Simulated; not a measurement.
# TiS2: stress in a strained cell

Aim: deform TiS2 (equal xx and yy strain of +3 %) and compute stress, forces and field gradients with LAPW, PAW and all-electron datasets made for the crystal.

Computed with an electronic-structure code (DFT PBEsol, scalar-relativistic, unless a step's input says otherwise).

### Step 1. The structure to begin with

The structure is trigonal, space group P-3m1 (No. 164). The conventional cell has a = 3.412 Å, b = 3.412 Å, c = 5.695 Å, α = 90.00°, β = 90.00°, γ = 120.00°. Around Ti (site symmetry -3m) lie 6 S at 2.43 Å. S (site symmetry 3m) is surrounded by 3 Ti at 2.43 Å.

Coordinates:

```
Ti S
1.0
     3.41200    0.00000    0.00000
    -1.70600    2.95488    0.00000
     0.00000    0.00000    5.69500
Ti S
1 2
Direct
  0.00000 0.00000 0.00000
  0.33333 0.66667 0.25000
  0.66667 0.33333 0.75000
```

Atoms are numbered in the order of the input: Ti1, S2, S3.

### Step 2. The deformed structure

Space group P-3m1 before, P-3m1 after.

### Step 3. All-electron LAPW

The input, input.yaml:

```yaml
crystal:
  lattice:
    - [3.5143605898, 0.0, 0.0]
    - [-1.7571802949, 3.0435255488, 0.0]
    - [0.0, 0.0, 5.695]
  atoms:
    - { symbol: Ti, position: [0.0, 0.0, 0.0] }
    - { symbol: S, position: [0.3333333333, 0.6666666667, 0.25] }
    - { symbol: S, position: [0.6666666667, 0.3333333333, 0.75] }
kpoints:
  mp_grid: { grid: [14, 14, 7] }
  band_path:
    path:
      - [0.0, 0.0, 0.0]
      - [0.5, 0.0, 0.0]
      - [0.3333333333, 0.3333333333, 0.0]
      - [0.0, 0.0, 0.0]
      - [0.0, 0.0, 0.5]
      - [0.5, 0.0, 0.5]
      - [0.3333333333, 0.3333333333, 0.5]
      - [0.0, 0.0, 0.5]
      - [0.5, 0.0, 0.5]
    npoints: 5
scf:
  occupations: { method: fermi_dirac, width: 0.05 }
hamiltonian:
  xc: pbesol
  pseudopotentials: { kind: all_electron, lapw: { basis_error: 0.001 } }
output:
  forces: true
  stress: true
  eigenvalues: true
```

Command:

```bash
dft run input.yaml --threads 1 --pin off --max-ram 6144MiB --backend cpu --events-out ev --progress --plain --runs-dir out
```

Log, shortened:

```text
LAPW: plane waves up to 7.939 Å⁻¹, error target 1.0e-3 eV per atom; small_component_spin mean_spin; S in spheres of 1.110 Å, 14 of its electrons in bands, Dirac shells []; Ti in spheres of 1.368 Å, 12 of its electrons in bands, Dirac shells []
[...]
Pseudopotentials: kind: all_electron
Pseudopotential: Ti, LAPW, valence charge 12, Koelling and Harmon's equation, gaussian nucleus
Pseudopotential: S, LAPW, valence charge 14, Koelling and Harmon's equation, gaussian nucleus
Functional definition: PBEsol
[...]
Crystal: 3 atoms, lattice volume = 60.914 Å³
Basis set: ecut = 240.16284089628715 eV, 537 PW (Γ), exchange–correlation at level 2
Bands: 24, of which v1, the nominal top of the filled ones, is band 20 counted from 1 (19 counted from 0)
Symmetry: 12 space group operations
Space group: P-3m1 (ITA 164), of the structure as read, at distance tolerance 3.9e-5 Å
k-points: 144 of 1372
[...]
SCF iter   1: F=—  HF=-44903.400009 eV  |F-HF|=—  |Δ(HF+E_count)|=         —  Δρ=4.78e-2  dr2=1.90e0  ethr=4.74e-3  ⟨swp⟩=2.0  Hψ=24883  notcnv=0
[...]
the basis was enlarged: its passes take 4.1 MiB over the memory plan, 1 of 1 planned eigensolver slots
[...]
SCF iter   9: F=-44902.495177 eV  HF=-44902.495177 eV  |F-HF|=4.36e-9  |Δ(HF+E_count)|=   4.57e-8  Δρ=1.21e-6  dr2=1.51e-9  ethr=4.52e-10  ⟨swp⟩=2.1  Hψ=9875  notcnv=0
[...]
NSCF: frozen V_eff on 41 k-points
SCF converged after 9 iterations
Free energy (F): -44902.495177 eV
[...]
E sigma→0 (E₀):  -44902.493610 eV
Entropy (-TS):   -0.003134 eV (-1.045 meV/atom)
Fermi energy:    7.653231 eV
[...]
--- Forces (eV/Å), atoms counted from 1 ---
  atom   1  Ti     0.00000000     0.00000000     0.00000000
  atom   2  S     -0.00000000    -0.00000000    -0.72324734
  atom   3  S      0.00000000     0.00000000     0.72324734
[...]
--- Stress (GPa, compression-positive) ---
       -9.549821       0.000000      -0.000000
        0.000000      -9.549821      -0.000000
       -0.000000      -0.000000      -5.792578
  P = ⅓ Tr σ = -8.2974 GPa (-82.974 kbar)
--- Band table (eV; the first three rows and the last of 144) ---
  k-point 0: bands = ["-197.0537", "-197.0537", "-142.1124", "-142.1124", "-142.1124", "-142.1124", "-142.1067", "-142.1066", "-49.9329", "-26.2464", "-26.2135", "-26.2135", "-5.7834", "-4.1718", "2.6023", "4.9059", "4.9059", "7.5896", "7.5896", "7.7315", "8.0414", "8.0414", "8.5319", "10.8392"]
[...]
```

Run time: 58 s. Hardware: 1 thread of Arm Neoverse V1, shared host; peak memory 0.66 GiB.

This run gives: pressure -8.30 GPa; no gap; largest force 0.723 eV/Å.

### Step 4. PAW with frozen cores

The input, input.yaml:

```yaml
crystal:
  lattice:
    - [3.5143605898, 0.0, 0.0]
    - [-1.7571802949, 3.0435255488, 0.0]
    - [0.0, 0.0, 5.695]
  atoms:
    - { symbol: Ti, position: [0.0, 0.0, 0.0] }
    - { symbol: S, position: [0.3333333333, 0.6666666667, 0.25] }
    - { symbol: S, position: [0.6666666667, 0.3333333333, 0.75] }
kpoints:
  mp_grid: { grid: [14, 14, 7] }
scf:
  occupations: { method: fermi_dirac, width: 0.05 }
hamiltonian:
  xc: pbesol
  pseudopotentials: { kind: paw }
output:
  forces: true
  stress: true
  eigenvalues: true
  efg: { contact_densities: true }
```

Command:

```bash
dft run input.yaml --threads 1 --pin off --max-ram 6144MiB --backend cpu --events-out ev --progress --plain --runs-dir out
```

Log:

```text
Engine: dft
Pseudopotentials: kind: paw
Pseudopotential: Ti, paw, valence charge 12, recommended cutoff 420 eV (normal)
Pseudopotential: S, paw, valence charge 6, recommended cutoff 420 eV (normal)
Functional definition: PBEsol
  exchange = pbesol_x
  correlation = pbesol_c
Crystal: 3 atoms, lattice volume = 60.914 Å³
Basis set: ecut = 420 eV, 1165 PW (Γ), exchange–correlation on 48×48×80 points (8 copies of the dense FFT grid, shifted against one another)
Bands: 16, of which v1, the nominal top of the filled ones, is band 12 counted from 1 (11 counted from 0)
Symmetry: 12 space group operations
Space group: P-3m1 (ITA 164), of the structure as read, at distance tolerance 3.9e-5 Å
k-points: 144 of 1372
Non-local potential: Ti, projectors of the file, l = 0: 3, l = 1: 2, l = 2: 3, l = 3: 1
Non-local potential: S, projectors of the file, l = 0: 2, l = 1: 2, l = 2: 2
PAW form: soft (Blöchl's): semilocal exchange-correlation on the pseudo side does not see the compensation charge
PAW frozen core: Ti, regenerated for the run's functional, and the local potential with it (the file was generated under x = pbe(κ = 0.804, μ = 0.2195149727645171), c = pbe(β = 0.06672455060314922))
PAW frozen core: S, regenerated for the run's functional, and the local potential with it (the file was generated under x = pbe(κ = 0.804, μ = 0.2195149727645171), c = pbe(β = 0.06672455060314922))
PAW one-centre angular grid: Ti, 590 points (default); XC on 64 Gauss nodes
PAW one-centre angular grid: S, 110 points (default); XC on 64 Gauss nodes
Initial density: superposition of atomic densities (neutral atoms: chi_scale 0, normalization atom), corrected by the library's trained network
Initial wavefunctions: pseudopotential atomic-orbital guess
Functional: x = pbesol(κ = 0.804, μ = 0.12345679012345678), c = pbesol(β = 0.046)
SCF iter   1: F=—  HF=-4247.575439 eV  |F-HF|=—  |Δ(HF+E_count)|=         —  Δρ=4.45e-3  dr2=1.43e-2  ethr=1.77e-3  ⟨swp⟩=5.0  Hψ=12293  notcnv=0
preconditioner: auto → Kerker (q_TF=auto, 2.336 Å⁻¹)  [metal: Δε(μ)=0.032 eV  Ē_g=6.647 eV  σ=0.050 eV  W_gap=0.16  n_scr=10 (ndim 8)  ℏωp=19.0 eV  f_vac=0.010  D(μ)=0.36/eV (n_scr^D=0)]
SCF iter   2: F=—  HF=-4247.572304 eV  |F-HF|=—  |Δ(HF+E_count)|=   3.13e-3  Δρ=2.38e-3  dr2=4.16e-3  ethr=5.98e-5  ⟨swp⟩=2.0  Hψ=3979  notcnv=0
SCF iter   3: F=—  HF=-4247.571397 eV  |F-HF|=—  |Δ(HF+E_count)|=   9.08e-4  Δρ=4.31e-4  dr2=1.44e-4  ethr=1.73e-5  ⟨swp⟩=2.2  Hψ=4129  notcnv=0
SCF iter   4: F=—  HF=-4247.571436 eV  |F-HF|=—  |Δ(HF+E_count)|=   3.94e-5  Δρ=1.23e-4  dr2=1.36e-5  ethr=6.00e-7  ⟨swp⟩=2.7  Hψ=3535  notcnv=0
SCF iter   5: F=—  HF=-4247.571458 eV  |F-HF|=—  |Δ(HF+E_count)|=   2.22e-5  Δρ=3.21e-5  dr2=2.32e-6  ethr=5.65e-8  ⟨swp⟩=2.0  Hψ=3152  notcnv=0
SCF iter   6: F=—  HF=-4247.571459 eV  |F-HF|=—  |Δ(HF+E_count)|=   7.46e-7  Δρ=1.06e-5  dr2=2.20e-7  ethr=9.65e-9  ⟨swp⟩=2.0  Hψ=3161  notcnv=0
SCF iter   7: F=-4247.571459 eV  HF=-4247.571459 eV  |F-HF|=4.17e-10  |Δ(HF+E_count)|=   2.92e-8  Δρ=3.78e-6  dr2=1.62e-8  ethr=4.17e-10  ⟨swp⟩=4.0  Hψ=7445  notcnv=0
SCF 1 converged in 7 iterations: F = -4247.571459 eV  dr2 = 1.62e-8
SCF converged after 7 iterations
Free energy (F): -4247.571459 eV
Harris-Foulkes:  -4247.571459 eV  (|F-HF|=4.17e-10)
Internal energy: -4247.568325 eV  (E = F + TS)
E sigma→0 (E₀):  -4247.569892 eV
Entropy (-TS):   -0.003134 eV (-1.045 meV/atom)
Fermi energy:    6.977377 eV
--- Per-component energies (eV) ---
  E_band       = -232.484674
  E_kinetic    = 480.049722
  E_local      = -1580.038185  (includes V_loc(G=0)·N_el)
  E_nonlocal   = 64.152838
  E_hartree    = 637.864227
  E_xc         = -287.809532
  E_vxc        = -294.735935  (∫ρ·V_xc dr)
  E_paw        = -2189.029323  (= ΣΔE_a)
  E_vpaw       = -177.641284  (= ΣTr[D̂ρ^β])
  E_aug_tail   = 0.000119  (compensation charges beyond the density's cutoff)
  E_ewald      = -1373.021475
  E_core_change = 0.263283  (= ΣΔE_core)
  E_smearing   = -0.003134  (= −TS)
  E_closure    = -0.000000  (closes the sum)
  Σ components = -4247.571459   (vs F -4247.571459, Δ=0.00e0)
--- Forces (eV/Å), atoms counted from 1 ---
  atom   1  Ti    -0.00000000     0.00000000     0.00000000
  atom   2  S     -0.00000000     0.00000000    -0.72326888
  atom   3  S      0.00000000    -0.00000000     0.72326888
  max |Σ_I F_I| component: 2.22e-16 eV/Å
--- Stress (GPa, compression-positive) ---
       -9.550170       0.000000      -0.000000
        0.000000      -9.550170      -0.000000
        0.000000      -0.000000      -5.798160
  P = ⅓ Tr σ = -8.2995 GPa (-82.995 kbar)
--- PAW observables at the nuclei: V_zz in 10²¹ V/m², potentials from the cell's mean, atoms counted from 1 ---
  atom   1  Ti V_zz =    -1.538773   η = 0.0000   by run symmetry: allowed
            electrostatic potential = -2523.742019 V   contact ρ = 56639.456618 e/Å³
  atom   2  S  V_zz =    -0.896782   η = 0.0000   by run symmetry: allowed
            electrostatic potential = -1632.823577 V   contact ρ = 19703.112084 e/Å³
  atom   3  S  V_zz =    -0.896782   η = 0.0000   by run symmetry: allowed
            electrostatic potential = -1632.823577 V   contact ρ = 19703.112084 e/Å³
--- Band table (eV; the first three rows and the last of 144) ---
  k-point 0: bands = ["-50.6088", "-26.9202", "-26.8878", "-26.8878", "-6.4609", "-4.8483", "1.9269", "4.2295", "4.2295", "6.9132", "6.9132", "7.0555", "7.3649", "7.3649", "7.8560", "10.1638"]
  k-point 1: bands = ["-50.6088", "-26.9202", "-26.8878", "-26.8878", "-6.4116", "-4.9376", "2.1163", "4.2386", "4.2386", "6.5880", "6.8773", "6.8773", "7.3620", "7.3620", "8.0465", "10.2193"]
  k-point 2: bands = ["-50.6088", "-26.9203", "-26.8878", "-26.8878", "-6.2771", "-5.1580", "2.6277", "4.2594", "4.2594", "5.7221", "6.7994", "6.7994", "7.3542", "7.3542", "8.2258", "10.3442"]
  k-point 143: bands = ["-50.6000", "-26.9585", "-26.9443", "-26.9006", "-4.8001", "-4.7541", "2.6800", "2.8125", "3.4206", "4.1501", "4.8846", "4.9935", "7.8723", "8.2696", "8.3147", "10.1399"]
```

Wall time 9.4 s (1 thread of Arm Neoverse V1, shared host); peak memory 0.43 GiB.

In short: pressure -8.30 GPa; no gap; largest force 0.723 eV/Å; Vzz Ti1 -1.54 (η = 0.00), S2 -0.90 (η = 0.00) (10²¹ V/m²).

### Step 5. Datasets made for this crystal

Changes to input.yaml since step 4:

```diff
@@ -15,3 +15,3 @@
   xc: pbesol
-  pseudopotentials: { kind: paw }
+  pseudopotentials: { kind: all_electron, datasets: crystal }
 output:
```

Command:

```bash
dft run input.yaml --threads 1 --pin off --max-ram 6144MiB --backend cpu --events-out ev --progress --plain --runs-dir out
```

Log:

```text
hamiltonian.pseudopotentials.datasets: crystal makes datasets for this crystal and solves the spheres of its atoms anew in each pass: cutoff 280.0 eV, the density's 1120.0 eV; for an error of 0.50 meV an atom under PBE, 1.5 meV for the cell; an energy difference from a run of another recipe may be off by several times the error for the cell, under r2SCAN by more, where some 0.1 meV an atom stays at smaller errors; S in spheres of 1.169 Å, 6 of its electrons in bands; Ti in spheres of 1.302 Å, 4 of its electrons in bands, 8 on its site; only band paths and densities of states list, in semicore columns, the levels of the semicore shells that are solved separately: 3s of Ti, 3p of Ti
Engine: dft
Pseudopotentials: kind: all_electron
Pseudopotential: Ti, paw, valence charge 12, recommended cutoff 280 eV (normal), Koelling and Harmon's equation, gaussian nucleus
Pseudopotential: S, paw, valence charge 6, recommended cutoff 280 eV (normal), Koelling and Harmon's equation, gaussian nucleus
Functional definition: PBEsol
  exchange = pbesol_x
  correlation = pbesol_c
Crystal: 3 atoms, lattice volume = 60.914 Å³
Basis set: ecut = 280 eV, 639 PW (Γ), exchange–correlation on 40×40×64 points (8 copies of the dense FFT grid, shifted against one another)
Bands: 12, of which v1, the nominal top of the filled ones, is band 8 counted from 1 (7 counted from 0)
Symmetry: 12 space group operations
Space group: P-3m1 (ITA 164), of the structure as read, at distance tolerance 3.9e-5 Å
k-points: 144 of 1372
Non-local potential: Ti, projectors of the file, l = 0: 1, l = 1: 1, l = 2: 2
Non-local potential: S, projectors of the file, l = 0: 1, l = 1: 1, l = 2: 2
PAW form: soft (Blöchl's): semilocal exchange-correlation on the pseudo side does not see the compensation charge
PAW one-centre angular grid: Ti, 590 points (default); XC on its mesh's 1933 points in the sphere
PAW one-centre angular grid: S, 110 points (default); XC on its mesh's 1935 points in the sphere
Initial density: superposition of atomic densities (neutral atoms: chi_scale 0, normalization atom)
Initial wavefunctions: pseudopotential atomic-orbital guess
Functional: x = pbesol(κ = 0.804, μ = 0.12345679012345678), c = pbesol(β = 0.046)
iter 1 solved again at ethr=2.63e-2 eV; its pass at ethr=1.00e-1 eV (dr2=4.21e0 eV) is discarded
SCF iter   1: F=—  HF=-44903.418307 eV  |F-HF|=—  |Δ(HF+E_count)|=         —  Δρ=7.46e-2  dr2=4.56e0  ethr=2.63e-2  ⟨swp⟩=2.0  Hψ=9595  notcnv=0
preconditioner: auto → none  [insulator: Δε(μ)=1.009 eV  Ē_g=7.696 eV  σ=0.050 eV  W_gap=1.00  n_scr=8 (ndim 8)  ℏωp=19.0 eV  f_vac=0.000  D(μ)=0.00/eV (n_scr^D=0)  ε∞_Penn≈7.1]
SCF iter   2: F=—  HF=-44905.432724 eV  |F-HF|=—  |Δ(HF+E_count)|=    2.01e0  Δρ=1.99e-1  dr2=4.61e1  ethr=2.63e-2  ⟨swp⟩=4.1  Hψ=5986  notcnv=0  recentre
SCF iter   3: F=—  HF=-44902.982557 eV  |F-HF|=—  |Δ(HF+E_count)|=    2.45e0  Δρ=5.82e-2  dr2=2.99e0  ethr=2.63e-2  ⟨swp⟩=4.2  Hψ=5351  notcnv=0  defer=5
SCF iter   4: F=—  HF=-44902.562525 eV  |F-HF|=—  |Δ(HF+E_count)|=   4.20e-1  Δρ=3.10e-2  dr2=7.88e-1  ethr=1.87e-2  ⟨swp⟩=2.0  Hψ=3462  notcnv=0
SCF iter   5: F=—  HF=-44902.511013 eV  |F-HF|=—  |Δ(HF+E_count)|=   5.15e-2  Δρ=1.40e-2  dr2=1.64e-1  ethr=4.92e-3  ⟨swp⟩=3.5  Hψ=4380  notcnv=0  defer=1
SCF iter   6: F=—  HF=-44902.629531 eV  |F-HF|=—  |Δ(HF+E_count)|=   1.19e-1  Δρ=3.58e-2  dr2=1.36e0  ethr=1.03e-3  ⟨swp⟩=4.0  Hψ=5518  notcnv=0  defer=3  recentre
SCF iter   7: F=—  HF=-44902.514394 eV  |F-HF|=—  |Δ(HF+E_count)|=   1.15e-1  Δρ=1.32e-2  dr2=1.86e-1  ethr=1.03e-3  ⟨swp⟩=3.8  Hψ=4274  notcnv=0
SCF iter   8: F=—  HF=-44902.495815 eV  |F-HF|=—  |Δ(HF+E_count)|=   1.86e-2  Δρ=4.70e-3  dr2=2.39e-2  ethr=1.03e-3  ⟨swp⟩=2.0  Hψ=3459  notcnv=0
iter 9 solved again at ethr=9.59e-7 eV; its pass at ethr=1.49e-4 eV (dr2=1.53e-4 eV) is discarded
SCF iter   9: F=—  HF=-44902.496097 eV  |F-HF|=—  |Δ(HF+E_count)|=   2.82e-4  Δρ=6.60e-4  dr2=1.91e-4  ethr=9.59e-7  ⟨swp⟩=3.5  Hψ=8830  notcnv=0
SCF iter  10: F=—  HF=-44902.496065 eV  |F-HF|=—  |Δ(HF+E_count)|=   3.20e-5  Δρ=4.17e-4  dr2=1.81e-4  ethr=9.59e-7  ⟨swp⟩=3.0  Hψ=3353  notcnv=0
SCF iter  11: F=—  HF=-44902.496043 eV  |F-HF|=—  |Δ(HF+E_count)|=   2.21e-5  Δρ=1.12e-4  dr2=1.38e-5  ethr=9.59e-7  ⟨swp⟩=2.0  Hψ=2952  notcnv=0
SCF iter  12: F=—  HF=-44902.496043 eV  |F-HF|=—  |Δ(HF+E_count)|=   3.34e-8  Δρ=2.00e-5  dr2=3.85e-7  ethr=8.64e-8  ⟨swp⟩=3.6  Hψ=3436  notcnv=0
SCF iter  13: F=-44902.496043 eV  HF=-44902.496043 eV  |F-HF|=1.89e-9  |Δ(HF+E_count)|=   4.77e-8  Δρ=3.54e-6  dr2=5.58e-9  ethr=2.41e-9  ⟨swp⟩=3.1  Hψ=4054  notcnv=0
SCF 1 converged in 13 iterations: F = -44902.496043 eV  dr2 = 5.58e-9
  Residual-converged pass: ⟨swp⟩=4.8  Hψ=5268  notcnv=0  max |occ|·‖R‖ = 6.4e-6 eV (tolerance 6.5e-6 eV)  dr2=6.85e-9  dr2_onsite=5.04e-9  max |Δocc| = 9.4e-9
SCF converged after 13 iterations
Free energy (F): -44902.496043 eV
Harris-Foulkes:  -44902.496043 eV  (|F-HF|=1.89e-9)
Internal energy: -44902.492908 eV  (E = F + TS)
E sigma→0 (E₀):  -44902.494475 eV
Entropy (-TS):   -0.003134 eV (-1.045 meV/atom)
Past the cutoff: the bands carry plane waves up to 1.75 times it, of which those up to 1.5 times it add -0.000208 eV an atom, each by itself; the spheres take 0.000072 eV an atom off the energy for waves past 1.75 times it
By the cutoff:   a pressure is off by up to 0.005 GPa (1.2 times the spheres' own share and the shells' term, over an atom's volume, and 0.004 GPa: a bound that held against runs at twice the plane waves)
Past the cutoffs: a stress includes 0.0012 GPa for waves and charges beyond them, in addition to the slope of what the spheres take
In the spheres:  the bands' charges fall short by 3.0e-7 e at most (sound up to 1e-3), those of shells solved beside the bands by 2.7e-6 e (sound up to 5e-4)
Fermi energy:    7.653142 eV
--- Per-component energies (eV) ---
  The terms above E_closure are by the made datasets' own strengths, without shells solved beside the bands.
--- Forces (eV/Å), atoms counted from 1 ---
  atom   1  Ti    -0.00000000     0.00000000     0.00000000
  atom   2  S     -0.00000000     0.00000000    -0.72323206
  atom   3  S      0.00000000    -0.00000000     0.72323206
  max |Σ_I F_I| component: 2.22e-16 eV/Å
--- Stress (GPa, compression-positive) ---
       -9.551762       0.000000      -0.000000
        0.000000      -9.551762      -0.000000
       -0.000000      -0.000000      -5.793768
  P = ⅓ Tr σ = -8.2991 GPa (-82.991 kbar)
  It holds what live shells' own plane waves past their cutoff add
--- PAW observables at the nuclei: V_zz in 10²¹ V/m², potentials from the cell's mean, atoms counted from 1 ---
  atom   1  Ti V_zz =    -1.517535   η = 0.0000   by run symmetry: allowed
            electrostatic potential = -2522.261886 V   contact ρ = 56686.437601 e/Å³
  atom   2  S  V_zz =    -0.897199   η = 0.0000   by run symmetry: allowed
            electrostatic potential = -1631.365223 V   contact ρ = 19721.051054 e/Å³
  atom   3  S  V_zz =    -0.897199   η = 0.0000   by run symmetry: allowed
            electrostatic potential = -1631.365223 V   contact ρ = 19721.051054 e/Å³
--- Band table (eV; the first three rows and the last of 144) ---
  k-point 0: bands = ["-5.7833", "-4.1718", "2.6023", "4.9059", "4.9059", "7.5896", "7.5896", "7.7314", "8.0413", "8.0413", "8.5317"]
  k-point 1: bands = ["-5.7341", "-4.2610", "2.7917", "4.9150", "4.9150", "7.2642", "7.5536", "7.5536", "8.0383", "8.0383", "8.7218"]
  k-point 2: bands = ["-5.5994", "-4.4816", "3.3030", "4.9358", "4.9358", "6.3988", "7.4757", "7.4757", "8.0305", "8.0305", "8.9007"]
  k-point 143: bands = ["-4.1235", "-4.0775", "3.3564", "3.4889", "4.0970", "4.8265", "5.5595", "5.6685", "8.5486", "8.9460", "8.9910"]
```

It took 28 s on 1 thread of Arm Neoverse V1, shared host; peak memory 0.77 GiB.

Read from it: pressure -8.30 GPa; no gap; largest force 0.723 eV/Å; Vzz Ti1 -1.52 (η = 0.00), S2 -0.90 (η = 0.00) (10²¹ V/m²).

### Step 6. Stress and forces compared

Stress (GPa, compression positive):

| method | xx | yy | zz | yz | xz | xy |
| --- | --- | --- | --- | --- | --- | --- |
| LAPW | -9.55 | -9.55 | -5.79 | 0.00 | 0.00 | 0.00 |
| PAW | -9.55 | -9.55 | -5.80 | 0.00 | 0.00 | 0.00 |
| crystal datasets | -9.55 | -9.55 | -5.79 | 0.00 | 0.00 | 0.00 |

Forces (eV/Å):

| atom | LAPW x | LAPW y | LAPW z | PAW x | PAW y | PAW z | crystal datasets x | crystal datasets y | crystal datasets z |
| --- | --- | --- | --- | --- | --- | --- | --- | --- | --- |
| Ti1 | 0.000 | 0.000 | 0.000 | 0.000 | 0.000 | 0.000 | 0.000 | 0.000 | 0.000 |
| S2 | 0.000 | 0.000 | -0.723 | 0.000 | 0.000 | -0.723 | 0.000 | 0.000 | -0.723 |
| S3 | 0.000 | 0.000 | 0.723 | 0.000 | 0.000 | 0.723 | 0.000 | 0.000 | 0.723 |

```
          method  pressure (GPa)  largest force (eV/Å)  Vzz Ti1 (10²¹ V/m²)  Vzz S2 (10²¹ V/m²)  SCF cycles, all passes
            LAPW           -8.30                 0.723                    –                   –                       9
             PAW           -8.30                 0.723                -1.54               -0.90                       7
crystal datasets           -8.30                 0.723                -1.52               -0.90                      13
```

### Step 7. Results

| quantity | value |
| --- | --- |
| pressure | LAPW -8.30, PAW -8.30, crystal datasets -8.30 GPa |
| largest shear or deviatoric stress (LAPW) | 2.50 GPa |

What this shows: The largest part of the stress beyond the pressure is 2.50 GPa in size, in the zz component; the atoms are carried along and not relaxed. No run of the undeformed cell stands beside it, so the pressure holds what the given cell had before the change. PAW: stress within 0.01 GPa of LAPW, forces within 1 meV/Å. Crystal datasets: stress within 0.01 GPa of LAPW, forces within 1 meV/Å.
